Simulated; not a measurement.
# Debugging a calculation of CoO

The input below was meant for crystalline CoO, with PBE, plane waves and PAW.

```yaml
crystal:
  lattice:
    - [1.6022198417, 0.9250420569, 5.1329417806]
    - [-1.6022198417, 0.9250420569, 5.1329417806]
    - [0.0, -1.8500841138, 5.1329417806]
  atoms:
    - { symbol: Co, position: [0.99948773, 0.99948773, 0.99948773] }
    - { symbol: Co, position: [0.49949059, 0.49949059, 0.49949059] }
    - { symbol: O, position: [0.37549553, 0.37549553, 0.37549553] }
    - { symbol: O, position: [0.8755255, 0.8755255, 0.8755255] }
basis:
  ecutwfc: 420
kpoints:
  mp_grid: { grid: [12, 12, 12] }
hamiltonian:
  xc: pbe
scf:
  occupations: { method: gaussian, width: 0.01 }
output:
  forces: true
  stress: true
  eigenvalues: true
```

Command:

```bash
dft run input.yaml --threads 1 --pin off --max-ram 2560MiB --backend cpu --events-out ev --progress --plain --runs-dir out
```

From the log (HF is the Harris–Foulkes energy, dr2 the density residual in eV):

```text
basis.fft_grid_basis auto: the FFT boxes are laid along the combinations [[1, 0, -1], [0, 1, -1], [0, 0, 1]] of the cell's own vectors, 3.204, 3.204 and 5.456 Å long. The dense box has 24×24×40 points. Along the cell's own vectors, as sized, it would have 40×40×40, 2.78 times as many. Of the 6 symmetry operations that the crystal satisfies within crystal.symmetry.tolerance (time reversal apart …
Pseudopotential: Co, paw, valence charge 17, recommended cutoff 420 eV (normal)
Pseudopotential: O, paw, valence charge 6, recommended cutoff 420 eV (normal)
Crystal: 4 atoms, lattice volume = 45.646 Å³
Basis set: ecut = 420 eV, 911 PW (Γ), FFT grids on a1−a3, a2−a3, a3, exchange–correlation on 48×48×80 points (8 copies of the dense FFT grid, shifted against one another)
Bands: 28, of which v1, the nominal top of the filled ones, is band 23 counted from 1 (22 counted from 0)
Symmetry: 6 space group operations
Space group: R3m (ITA 160), of the structure as read, at distance tolerance 3.6e-5 Å
k-points: 189 of 1728 (time reversal used)
Initial density: superposition of atomic densities, corrected by the library's trained network
SCF iter   1: HF=-11384.079132 eV  Δρ=5.68e-3  dr2=3.43e-3
SCF iter   2: HF=-11384.080905 eV  Δρ=3.35e-3  dr2=2.08e-3
SCF iter   3: HF=-11384.080555 eV  Δρ=2.52e-3  dr2=1.23e-3
SCF iter   4: HF=-11384.080304 eV  Δρ=1.22e-3  dr2=3.14e-4
SCF iter   5: HF=-11384.080222 eV  Δρ=3.44e-4  dr2=2.74e-5
SCF iter   6: HF=-11384.080285 eV  Δρ=5.06e-5  dr2=6.81e-7
SCF iter   7: F=-11384.080285 eV  HF=-11384.080285 eV  Δρ=1.06e-5  dr2=1.55e-8
SCF 1 converged in 7 iterations: F = -11384.080285 eV  dr2 = 1.55e-8
SCF converged after 7 iterations
Free energy (F): -11384.080285 eV
E sigma→0 (E₀):  -11384.080180 eV
Entropy (-TS):   -0.000210 eV (-0.053 meV/atom)
Fermi energy:    11.215328 eV
--- Forces (eV/Å), atoms counted from 1 ---
  atom   1  Co     0.00000000    -0.00000000     0.19497699
  atom   2  Co    -0.00000000    -0.00000000     0.19179085
  atom   3  O      0.00000000     0.00000000    -0.19164608
  atom   4  O      0.00000000     0.00000000    -0.19516289
--- Stress (GPa, compression-positive) ---
      -15.153827       0.000000       0.000000
        0.000000     -15.153827      -0.000000
        0.000000      -0.000000     -12.629850
  P = ⅓ Tr σ = -14.3125 GPa (-143.125 kbar)
```

Problem. What is the cause?
A. No spin polarisation on a magnet
B. A functional's name that the program doesn't know
C. A cutoff far under the potentials' need
D. A Hubbard U on a species that isn't in the cell
E. A Hubbard U on a shell that the atom lacks

Solution. A. Without spin the run can't find the magnetic state. The cure is spin polarisation with moments.

The change to the input:

```diff
 crystal:
   atoms:
-    - { symbol: Co, position: [0.99948773, 0.99948773, 0.99948773] }
-    - { symbol: Co, position: [0.49949059, 0.49949059, 0.49949059] }
-    - { symbol: O, position: [0.37549553, 0.37549553, 0.37549553] }
-    - { symbol: O, position: [0.8755255, 0.8755255, 0.8755255] }
+    - { symbol: Co, position: [0.99948773, 0.99948773, 0.99948773], spin: -2.27 }
+    - { symbol: Co, position: [0.49949059, 0.49949059, 0.49949059], spin: 2.27 }
+    - { symbol: O, position: [0.37549553, 0.37549553, 0.37549553], spin: -0.16 }
+    - { symbol: O, position: [0.8755255, 0.8755255, 0.8755255], spin: 0.16 }
+magnetization:
+  spin_polarized: true
```

With the mended input the run converges and gives a pressure of -0.89 GPa, a largest force of 0.140 eV/Å, a gap on the mesh of 0.06 eV, site moments (μB) Co -2.07, Co +2.07, O -0.14, O +0.14. The faulty run's energy lay 243 meV per atom higher.

The mended run took 52 s on 1 thread of Intel(R) Xeon(R) Platinum 8488C (Sapphire Rapids) (shared host), peak memory 0.73 GiB.

This zinc-blende form isn't the usual stable structure of the compound.